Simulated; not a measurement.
# MgTe (P6_3/mmc): settings compared

One crystal, MgTe, is run at these levels: LDA, PBE, PBEsol; tasks: band structure.

Everything below comes from runs of the program. Logs are shortened: lines on timing, memory, paths and dates and some standing lists are left out, and cuts for length are marked.

## Step 1: The structure

The structure is hexagonal, space group P6_3/mmc (No. 194). Conventional cell: a = 4.214 Å, b = 4.214 Å, c = 6.862 Å, α = 90.00°, β = 90.00°, γ = 120.00°. Te (site symmetry -6m2) is surrounded by 6 Mg at 2.98 Å. Around Mg (site symmetry -3m) lie 6 Te at 2.98 Å.

The cell comes from a database or a generator and needn't be the stable form of this composition.

## Step 2: Band structure, LDA

Input file input.yaml:

```yaml
crystal:
  lattice:
    - [4.2142942202, 0.0, 0.0]
    - [-2.1071471101, 3.6496858537, 0.0]
    - [0.0, 0.0, 6.86211178]
  atoms:
    - { symbol: Te, position: [0.6666666667, 0.3333333333, 0.75] }
    - { symbol: Te, position: [0.3333333333, 0.6666666667, 0.25] }
    - { symbol: Mg, position: [0.0, 0.0, 0.0] }
    - { symbol: Mg, position: [0.0, 0.0, 0.5] }
hamiltonian:
  xc: lda
  pseudopotentials: { kind: paw }
kpoints:
  mp_grid: { grid: [7, 7, 4] }
  band_path:
    path:
      - [[0.0, 0.0, 0.0], [0.5, 0.0, 0.0], [0.3333333333, 0.3333333333, 0.0], [0.0, 0.0, 0.0], [0.0, 0.0, 0.5], [0.5, 0.0, 0.5], [0.3333333333, 0.3333333333, 0.5], [0.0, 0.0, 0.5]]
      - [[0.5, 0.0, 0.5], [0.5, 0.0, 0.0]]
      - [[0.3333333333, 0.3333333333, 0.0], [0.3333333333, 0.3333333333, 0.5]]
    npoints: 14
scf:
  occupations: { method: fermi_dirac, width: 0.05 }
  n_extra_bands: 10
output:
  forces: true
  stress: true
  eigenvalues: true
  fatbands: true
  write_density: true
  write_potential: true
  elf: true
  volumetric_format: npy
```

Potentials or basis: built-in PAW.

On the command line:

```sh
$ dft run input.yaml --threads 2 --pin off --max-ram 5632MiB --backend cpu --events-out ev --progress --plain --runs-dir out
```

Standard output:

```text
Warning: RAYON_NUM_THREADS=2 ignored (pool sized by the plan → 2); use --threads N
scf.n_extra_bands = 10 over 26 filled bands (N_el = 52.0): the run solves 36 bands
Engine: dft, x86_64-unknown-linux-gnu
Pseudopotentials: kind: paw
Pseudopotential: Te, paw, valence charge 16, recommended cutoff 420 eV (normal), Te.paw
Pseudopotential: Mg, paw, valence charge 10, recommended cutoff 420 eV (normal), Mg.paw
Functional definition: SPW92
  exchange = slater_x
  correlation = pw_c
Crystal: 4 atoms, lattice volume = 105.545 Å³
Basis set: ecut = 420 eV, 2045 PW (Γ)
Bands: 36, of which v1, the nominal top of the filled ones, is band 26 counted from 1 (25 counted from 0)
Symmetry: 24 space group operations
Space group: P63/mmc (ITA 194), of the structure as read, at distance tolerance 4.7e-5 Å
k-points: 24 of 196
Non-local potential: Te, projectors of the file, l = 0: 2, l = 1: 2, l = 2: 2, l = 3: 2
Non-local potential: Mg, projectors of the file, l = 0: 3, l = 1: 2, l = 2: 1
PAW form: soft (Blöchl's): semilocal exchange-correlation on the pseudo side does not see the compensation charge
PAW frozen core: Te, regenerated for the run's functional, and the local potential with it (the file was generated under x = pbe(κ = 0.804, μ = 0.2195149727645171), c = pbe(β = 0.06672455060314922))
PAW frozen core: Mg, regenerated for the run's functional, and the local potential with it (the file was generated under x = pbe(κ = 0.804, μ = 0.2195149727645171), c = pbe(β = 0.06672455060314922))
PAW one-centre angular grid: Te, 590 points (default); XC on 64 Gauss nodes
PAW one-centre angular grid: Mg, 110 points (default); XC on 64 Gauss nodes
Initial density: superposition of atomic densities (neutral atoms: chi_scale 0, normalization atom), corrected by the library's trained network
Initial wavefunctions: pseudopotential atomic-orbital guess
Functional: x = slater, c = lda
SCF iter   1: F=—  HF=-17461.014319 eV  |F-HF|=—  |Δ(HF+E_count)|=         —  Δρ=5.34e-3  dr2=9.97e-3  ethr=1.77e-3  ⟨swp⟩=7.7  Hψ=4381  notcnv=0  defer=18
preconditioner: auto → Resta (q_TF=auto, 2.425 Å⁻¹)  ε∞=3.0  [insulator: Δε(μ)=0.990 eV  Ē_g=10.159 eV  σ=0.050 eV  W_gap=1.00  n_scr=22 (ndim 8)  ℏωp=14.5 eV  f_vac=0.003  D(μ)=0.00/eV (n_scr^D=0)  ε∞_Penn≈3.0]
SCF iter   2: F=—  HF=-17461.004597 eV  |F-HF|=—  |Δ(HF+E_count)|=   9.72e-3  Δρ=2.29e-3  dr2=2.10e-3  ethr=1.92e-5  ⟨swp⟩=2.0  Hψ=1825  notcnv=0  defer=75
SCF iter   3: F=—  HF=-17461.003924 eV  |F-HF|=—  |Δ(HF+E_count)|=   6.73e-4  Δρ=5.08e-4  dr2=1.82e-4  ethr=4.04e-6  ⟨swp⟩=3.0  Hψ=1365  notcnv=0  defer=75
SCF iter   4: F=—  HF=-17461.003917 eV  |F-HF|=—  |Δ(HF+E_count)|=   6.47e-6  Δρ=1.04e-4  dr2=1.54e-5  ethr=3.49e-7  ⟨swp⟩=2.3  Hψ=1188  notcnv=0  defer=75
SCF iter   5: F=—  HF=-17461.003910 eV  |F-HF|=—  |Δ(HF+E_count)|=   7.06e-6  Δρ=2.21e-5  dr2=6.95e-7  ethr=2.96e-8  ⟨swp⟩=2.0  Hψ=1208  notcnv=0  defer=75
SCF iter   6: F=-17461.003910 eV  HF=-17461.003910 eV  |F-HF|=5.58e-8  |Δ(HF+E_count)|=   1.71e-7  Δρ=5.22e-6  dr2=5.54e-8  ethr=1.92e-10  ⟨swp⟩=15.5  Hψ=7048  notcnv=0
SCF 1 converged in 6 iterations: F = -17461.003910 eV  dr2 = 5.54e-8
NSCF: frozen V_eff on 129 k-points
SCF converged after 6 iterations
Free energy (F): -17461.003910 eV
Harris-Foulkes:  -17461.003910 eV  (|F-HF|=5.58e-8)
Internal energy: -17461.003907 eV  (E = F + TS)
E sigma→0 (E₀):  -17461.003909 eV
Entropy (-TS):   -0.000002 eV (-0.001 meV/atom)
Fermi energy:    7.864101 eV
--- Per-component energies (eV) ---
  E_band       = -1213.488386
  E_kinetic    = 517.307787
  E_local      = -5630.295073  (includes V_loc(G=0)·N_el)
  E_nonlocal   = -416.208425
  E_hartree    = 2714.322007
  E_xc         = -306.269743
  E_vxc        = -285.938274  (∫ρ·V_xc dr)
  E_paw        = -9564.961573  (= ΣΔE_a)
  E_vpaw       = -826.983282  (= ΣTr[D̂ρ^β])
  E_aug_tail   = -0.000382  (compensation charges beyond the density's cutoff)
  E_ewald      = -4776.556788
  E_core_change = 1.658281  (= ΣΔE_core)
  E_smearing   = -0.000002  (= −TS)
  E_closure    = 0.000000  (closes the sum)
  Σ components = -17461.003910   (vs F -17461.003910, Δ=0.00e0)
--- Forces (eV/Å), atoms counted from 1 ---
  atom   1  Te     0.00000000    -0.00000000    -0.00000000
  atom   2  Te     0.00000000     0.00000000     0.00000000
  atom   3  Mg     0.00000000     0.00000000     0.00000000
  atom   4  Mg     0.00000000     0.00000000     0.00000000
  max |Σ_I F_I| component: 1.73e-18 eV/Å
--- Stress (GPa, compression-positive) ---
       -2.567457      -0.000000      -0.000000
        0.000000      -2.567457       0.000000
       -0.000000       0.000000      -2.618519
  P = ⅓ Tr σ = -2.5845 GPa (-25.845 kbar)
--- Band table (eV; the first three rows and the last of 24) ---
  k-point 0: bands = ["-67.9694", "-67.9691", "-35.3967", "-35.3944", "-35.3944", "-35.3938", "-35.3938", "-35.3895", "-28.3050", "-28.3050", "-28.3032", "-28.3032", "-28.2996", "-28.2996", "-28.2995", "-28.2995", "-28.2970", "-28.2963", "-4.1268", "-3.0203", "2.5380", "6.8345", "6.8345", "7.2510", "7.2510", "7.3994", "9.0817", "10.3023", "12.5633", "12.7160", "12.7160", "13.8354", "13.8354", "13.8896", "13.8896", "14.5467"]
  k-point 1: bands = ["-67.9693", "-67.9691", "-35.3957", "-35.3943", "-35.3943", "-35.3939", "-35.3939", "-35.3906", "-28.3048", "-28.3048", "-28.3035", "-28.3035", "-28.2995", "-28.2995", "-28.2995", "-28.2995", "-28.2969", "-28.2964", "-4.0000", "-3.2321", "3.0656", "6.1457", "6.8991", "6.8991", "7.1956", "7.1956", "9.8182", "10.3313", "12.4580", "12.4580", "12.8736", "12.8736", "13.0635", "14.1989", "15.2375", "15.2968"]
  k-point 2: bands = ["-67.9692", "-67.9692", "-35.3941", "-35.3941", "-35.3941", "-35.3941", "-35.3931", "-35.3931", "-28.3042", "-28.3042", "-28.3042", "-28.3042", "-28.2995", "-28.2995", "-28.2995", "-28.2995", "-28.2966", "-28.2966", "-3.6555", "-3.6555", "4.4076", "4.4076", "7.0518", "7.0518", "7.0518", "7.0518", "10.2806", "10.2806", "12.3964", "12.3964", "12.3964", "12.3964", "13.6281", "13.6281", "15.9893", "15.9893"]
  k-point 23: bands = ["-67.9692", "-67.9692", "-35.3947", "-35.3947", "-35.3945", "-35.3945", "-35.3931", "-35.3931", "-28.3047", "-28.3047", "-28.3045", "-28.3045", "-28.2987", "-28.2987", "-28.2980", "-28.2980", "-28.2953", "-28.2953", "-2.7908", "-2.7908", "3.3366", "3.3366", "4.1739", "4.1739", "6.6304", "6.6304", "10.4300", "10.4300", "11.2942", "11.2942", "13.3947", "13.3947", "14.5321", "14.5321", "16.8379", "16.8379"]
```

bands.tsv:

```text
# k_distance	band_0	band_1	band_2	band_3	band_4	band_5	band_6	band_7	band_8	band_9	band_10	band_11	band_12	band_13	band_14	band_15	band_16	band_17	band_18	band_19	band_20	band_21	band_22	band_23	band_24	band_25	band_26	band_27	band_28	band_29	band_30	band_31	band_32	band_33	band_34	band_35
[... 149 lines left out ...]
6.076865	-75.833313	-75.833313	-43.258729	-43.258729	-43.258645	-43.258645	-43.257193	-43.257193	-36.168754	-36.168754	-36.168731	-36.168731	-36.162463	-36.162463	-36.162294	-36.162294	-36.159385	-36.159385	-10.616521	-10.616521	-4.367089	-4.367089	-4.046883	-4.046883	-1.157860	-1.157860	2.834625	2.834625	2.942525	2.942525	5.980871	5.980871	7.163065	7.163065	7.873049	7.873049
```

rho_z.tsv:

```text
# z_ang	rho[e/angstrom^3]
# format = dft-planar-average/11
# lattice	4.214294220	0.000000000	0.000000000
# lattice	-2.107147110	3.649685854	0.000000000
# lattice	0.000000000	0.000000000	6.862111780
# sites	4
# site	52	2.107147110	1.216561951	5.146583835
# site	52	-0.000000000	2.433123902	1.715527945
# site	12	0.000000000	0.000000000	0.000000000
# site	12	0.000000000	0.000000000	3.431055890
0.000000	8.981697e-1
0.142961	7.795464e-1
0.285921	5.160209e-1
0.428882	2.849170e-1
0.571843	1.778300e-1
0.714803	1.662437e-1
[... 40 lines left out ...]
6.576190	5.160209e-1
6.719151	7.795464e-1
```

Run time: 15 s. Hardware: 2 threads of Intel Xeon at 2.70GHz, shared host; peak memory 0.53 GiB.

Results:

```
Free energy             : -17461.0039 eV
Pressure                : -2.6 GPa
Band gap on the k mesh  : 0.98 eV, indirect (least direct gap 1.68 eV)
Band gap along the path : 0.76 eV, indirect (least direct gap 1.68 eV)
```

Levels at the corners of the path, in eV from the valence-band top:
```csv
point,band 24,band 25,band 26,band 27,band 28,band 29
Γ,-0.15,-0.15,0.00,1.68,2.90,5.16
M,-1.91,-1.86,-0.57,2.25,2.34,3.23
K,-2.76,-2.16,-2.16,0.76,5.63,6.07
Γ,-0.15,-0.15,0.00,1.68,2.90,5.16
A,-0.35,-0.35,-0.35,2.88,2.88,5.00
L,-1.48,-1.33,-1.33,2.03,2.03,3.64
H,-3.58,-0.69,-0.69,3.30,3.30,3.41
A,-0.35,-0.35,-0.35,2.88,2.88,5.00
L,-1.48,-1.33,-1.33,2.03,2.03,3.64
M,-1.91,-1.86,-0.57,2.25,2.34,3.23
K,-2.76,-2.16,-2.16,0.76,5.63,6.07
H,-3.58,-0.69,-0.69,3.30,3.30,3.41
```

Caveat: the k mesh misses the band edges, so the gap on the mesh is wider than the one along the path; spin-orbit coupling is left out, which moves the levels of the heavy elements; the PAW data sets come from PBE, with cores solved anew for the run's functional, which leaves a small shift of forces and pressure.

## Step 3: Band structure, PBE

Changes to input.yaml since step 2:

```diff
@@ -11,3 +11,3 @@
 hamiltonian:
-  xc: lda
+  xc: pbe
   pseudopotentials: { kind: paw }
@@ -28,6 +28,2 @@
   eigenvalues: true
-  fatbands: true
-  write_density: true
-  write_potential: true
-  elf: true
-  volumetric_format: npy
+  fatbands: false
```

Potentials or basis: built-in PAW.

On the command line:

```sh
$ dft run input.yaml --threads 2 --pin off --max-ram 5632MiB --backend cpu --events-out ev --progress --plain --runs-dir out
```

Run time: 9.4 s. Hardware: 2 threads of Intel Xeon at 2.70GHz, shared host; peak memory 0.51 GiB.

Results (log left out):

| Item | Value |
| --- | --- |
| Free energy | -17810.8533 eV |
| Pressure | 0.5 GPa |
| Band gap on the k mesh | 1.07 eV, indirect (least direct gap 1.87 eV) |
| Band gap along the path | 0.85 eV, indirect (least direct gap 1.87 eV) |

Stress tensor (GPa, compression positive):
```
0.57 0.00 0.00
0.00 0.57 0.00
0.00 0.00 0.48
```

Levels at the corners of the path, in eV from the valence-band top:
```csv
point,band 24,band 25,band 26,band 27,band 28,band 29
Γ,-0.15,-0.15,0.00,1.87,2.98,5.14
M,-1.89,-1.87,-0.58,2.30,2.42,3.30
K,-2.78,-2.16,-2.16,0.85,5.71,6.11
Γ,-0.15,-0.15,0.00,1.87,2.98,5.14
A,-0.35,-0.35,-0.35,2.98,2.98,5.02
L,-1.48,-1.33,-1.33,2.12,2.12,3.66
H,-3.58,-0.70,-0.70,3.38,3.38,3.46
A,-0.35,-0.35,-0.35,2.98,2.98,5.02
L,-1.48,-1.33,-1.33,2.12,2.12,3.66
M,-1.89,-1.87,-0.58,2.30,2.42,3.30
K,-2.78,-2.16,-2.16,0.85,5.71,6.11
H,-3.58,-0.70,-0.70,3.38,3.38,3.46
```

Caveat: the k mesh misses the band edges, so the gap on the mesh is wider than the one along the path; spin-orbit coupling is left out, which moves the levels of the heavy elements. Expect the measured gap to be larger: semilocal functionals such as PBE lack the derivative discontinuity.

## Step 4: Band structure, PBEsol

Changes to input.yaml since step 3:

```diff
@@ -11,3 +11,3 @@
 hamiltonian:
-  xc: pbe
+  xc: pbesol
   pseudopotentials: { kind: paw }
```

On the command line:

```sh
$ dft run input.yaml --threads 2 --pin off --max-ram 5632MiB --backend cpu --events-out ev --progress --plain --runs-dir out
```

Run time: 10 s. Hardware: 2 threads of Intel Xeon at 2.70GHz, shared host; peak memory 0.51 GiB.

Results (log left out):

```yaml
Free_energy: -17630.4923 eV
Pressure: -1.1 GPa
Band_gap_on_the_k_mesh: 1.05 eV, indirect (least direct gap 1.80 eV)
Band_gap_along_the_path: 0.83 eV, indirect (least direct gap 1.80 eV)
```

Levels at the corners of the path, in eV from the valence-band top:
```tsv
point	band 22	band 23	band 24	band 25	band 26	band 27	band 28	band 29	band 30	band 31
Γ	-0.58	-0.58	-0.15	-0.15	0.00	1.80	2.89	5.10	5.31	5.31
M	-3.56	-2.90	-1.91	-1.88	-0.58	2.23	2.41	3.22	4.41	6.57
K	-2.83	-2.83	-2.79	-2.18	-2.18	0.83	5.69	6.07	6.07	6.50
Γ	-0.58	-0.58	-0.15	-0.15	0.00	1.80	2.89	5.10	5.31	5.31
A	-2.99	-0.35	-0.35	-0.35	-0.35	2.91	2.91	4.99	4.99	4.99
L	-4.57	-1.50	-1.50	-1.34	-1.34	2.08	2.08	3.59	3.59	6.50
H	-3.91	-3.62	-3.62	-0.70	-0.70	3.37	3.37	3.39	3.39	6.45
A	-2.99	-0.35	-0.35	-0.35	-0.35	2.91	2.91	4.99	4.99	4.99
L	-4.57	-1.50	-1.50	-1.34	-1.34	2.08	2.08	3.59	3.59	6.50
M	-3.56	-2.90	-1.91	-1.88	-0.58	2.23	2.41	3.22	4.41	6.57
K	-2.83	-2.83	-2.79	-2.18	-2.18	0.83	5.69	6.07	6.07	6.50
H	-3.91	-3.62	-3.62	-0.70	-0.70	3.37	3.37	3.39	3.39	6.45
```

Caveat: the k mesh misses the band edges, so the gap on the mesh is wider than the one along the path; spin-orbit coupling is left out, which moves the levels of the heavy elements; the PAW data sets come from PBE, with cores solved anew for the run's functional, which leaves a small shift of forces and pressure.

## Step 5: The runs side by side

| level | gap on the mesh (eV) | pressure (GPa) |
| --- | --- | --- |
| LDA | 0.98 | -2.6 |
| PBE | 1.07 | 0.5 |
| PBEsol | 1.05 | -1.1 |

Alike in all rows: task band structure; potentials or basis built-in PAW; no spin polarisation; cell as given; k mesh 7 × 7 × 4; cutoff (eV) 420; smearing fermi-dirac 0.05 eV.

On the cell as given the gap runs from 0.76 eV (LDA) to 0.85 eV (PBE). The pressure there spans -2.6 GPa (LDA) to 0.5 GPa (PBE); a positive pressure means that this level wants a larger cell, a negative one a smaller.

Caveats: the k mesh misses the band edges, so the gap on the mesh is wider than the one along the path; spin-orbit coupling is left out, which moves the levels of the heavy elements; the PAW data sets come from PBE, with cores solved anew for the run's functional, which leaves a small shift of forces and pressure (some runs).

Absolute energies hang on the potentials; compare differences alone.
